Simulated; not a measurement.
# CaBr: what symmetry allows forces and stress to be

```
CELL_PARAMETERS angstrom
3.98157 -0.00043 0.00000
-1.99116 3.45942 0.00000
0.00000 0.00000 4.48477
ATOMIC_POSITIONS crystal
Ca 0.95803 0.96696 0.00000
Br 0.37531 0.69970 0.50000
```

All numbers below come from an electronic-structure code, DFT PBEsol, scalar-relativistic, plane waves, PAW.

Plane waves to 420 eV, a k mesh through Γ of 10×10×8 on the computed 2-atom cell and Gaussian smearing (0.10 eV); no spin polarisation.

This distorted cell has space group Pm, with 2 operations.

Question: Without a calculation: in which directions can each atom feel a force?

Answer: A force must be left unchanged by every operation that keeps its atom in place, so it lies in the space that those operations leave fixed. Atoms that the group maps onto each other feel forces of one size.
```tsv
atom	site symmetry	operations at the site	equivalent to atom	allowed force (Cartesian)
Ca1	m	2	1	in the plane normal to (0.00, 0.00, 1.00)
Br2	m	2	2	in the plane normal to (0.00, 0.00, 1.00)
```

That leaves 4 independent force components of 6, tied by 2 conditions that the forces sum to zero, so 2 remain. A relaxation in this cell that keeps the symmetry moves the atoms in these directions alone.

Question: And the stress tensor?

Answer: It must be invariant under the point group, which leaves 4 independent components: yz, xz vanish.

Question: Do the computed values obey this?

Answer: Yes. Forces (eV/Å):
```
Ca1  0.153  0.112  0.000
Br2 -0.153 -0.112  0.000
```

Stress (GPa, compression positive, xx yy zz yz xz xy): -2.18 -1.99 -1.92 0.00 0.00 0.01. The program imposes the same operations on density, forces and stress, so this confirms the analysis and is no independent test of the calculation.

Spin polarisation was left out, and a magnetic state may lie lower.

The PBEsol single point behind this (2 atoms in its input) needed 11 s of wall time on one thread (processor not recorded). The program was a development build.
